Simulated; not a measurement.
Molecular dynamics on a 1×1×1 supercell (4 atoms) of Sr₂HN (R-3m), relaxed with r2SCAN. Forces come from PBEsol: Langevin thermostat and barostat (NPT), 1000 K, steps of 1 fs. Spin polarisation is off, nuclei are classical, and the run is far too short for thermal averages.

```yaml
crystal:
  lattice:
    - [1.9028355219, 1.0986026009, 6.3113332543]
    - [-1.9028355219, 1.0986026009, 6.3113332543]
    - [0.0, -2.1972052014, 6.3113332544]
  atoms:
    - { symbol: Sr, position: [0.761519001, 0.761519001, 0.761519001] }
    - { symbol: Sr, position: [0.238480999, 0.238480999, 0.238480999] }
    - { symbol: H, position: [0.0, 0.0, 0.0] }
    - { symbol: "N", position: [0.5, 0.5, 0.5] }
kpoints:
  mp_grid: { grid: [4, 4, 4] }
hamiltonian:
  xc: pbesol
scf:
  occupations: { method: fermi_dirac, width: 0.086 }
md:
  ensemble: npt_langevin
  temperature: 1000
  timestep: 1.0
  n_steps: 40
  initial_velocities: maxwell_boltzmann
  seed: 9962
```

Command: `dft run input.yaml --threads 4 --pin off --max-ram 4608MiB --backend cpu --events-out ev --progress --plain --runs-dir out`. Wall time 73 s on 4 threads of Arm Neoverse N1, with other jobs on the host; peak host memory 0.46 GiB.

```tsv
step	t (fs)	T (K)	free energy F from step 0 (meV/atom)	kinetic energy (meV/atom)	pressure (GPa)	volume (Å³/atom)	largest force (eV/Å)
0	0	750	0.0	96.9	-0.97	19.79	0.07
1	1	660	0.3	85.3	-0.95	19.79	0.06
2	2	616	1.4	79.6	-0.89	19.80	0.10
3	3	605	3.1	78.2	-0.80	19.81	0.15
4	4	508	5.5	65.7	-0.78	19.82	0.22
5	5	417	8.0	53.9	-0.78	19.85	0.28
6	6	439	10.8	56.8	-0.73	19.88	0.35
7	7	375	13.9	48.4	-0.74	19.92	0.41
8	8	377	17.1	48.8	-0.71	19.96	0.48
9	9	353	20.4	45.6	-0.67	19.99	0.54
10	10	293	23.5	37.9	-0.64	20.01	0.60
11	11	285	26.4	36.8	-0.58	20.03	0.66
12	12	392	29.7	50.6	-0.43	20.05	0.71
13	13	386	33.3	50.0	-0.34	20.08	0.75
14	14	424	37.1	54.9	-0.20	20.10	0.80
15	15	395	40.8	51.1	-0.12	20.12	0.83
16	16	455	43.9	58.8	-0.01	20.15	0.86
17	17	517	46.8	66.9	0.08	20.18	0.88
18	18	478	49.4	61.8	0.08	20.23	0.89
19	19	420	51.5	54.3	0.06	20.27	0.90
20	20	471	53.6	60.9	0.10	20.31	0.92
21	21	496	55.0	64.1	0.09	20.35	0.95
22	22	543	54.9	70.2	0.06	20.41	0.97
23	23	611	53.9	79.0	0.01	20.46	0.99
24	24	521	52.5	67.4	-0.17	20.52	1.00
25	25	440	51.0	56.8	-0.33	20.57	1.01
26	26	527	49.0	68.1	-0.38	20.61	1.00
27	27	600	46.9	77.5	-0.46	20.66	0.99
28	28	504	44.9	65.2	-0.67	20.71	0.96
29	29	565	43.0	73.1	-0.76	20.76	0.93
30	30	684	41.6	88.4	-0.81	20.81	0.89
31	31	654	40.7	84.6	-0.94	20.87	0.85
32	32	667	40.5	86.2	-1.02	20.91	0.81
33	33	677	40.7	87.4	-1.10	20.96	0.78
34	34	617	41.4	79.7	-1.25	21.02	0.74
35	35	702	42.7	90.8	-1.31	21.08	0.76
36	36	686	44.4	88.6	-1.43	21.15	0.79
37	37	774	46.3	100.0	-1.48	21.21	0.82
38	38	853	48.7	110.3	-1.51	21.26	0.84
39	39	830	51.5	107.3	-1.58	21.31	0.88
40	40	792	54.5	102.4	-1.63	21.35	0.90
```

The temperature starts at 750 K, is lowest at step 11 (285 K, 11 fs) and ends at 792 K. The first value is 3/4 of the setting, since velocities are drawn without the motion of the centre of mass and T is counted over all atoms.

Positions (Å) and forces (eV/Å) at step 40:
```
cell (Å): 1.951 1.127 6.473; -1.951 1.127 6.473; 0.000 -2.253 6.473
Sr   0.041  -0.013  14.855    -0.063  -0.079  -0.443
Sr   0.032  -0.062   4.482    -0.025   0.132   0.894
H   -0.143   0.370  -0.024     0.070  -0.168   0.118
N    0.010  -0.032   9.756     0.018   0.115  -0.570
```
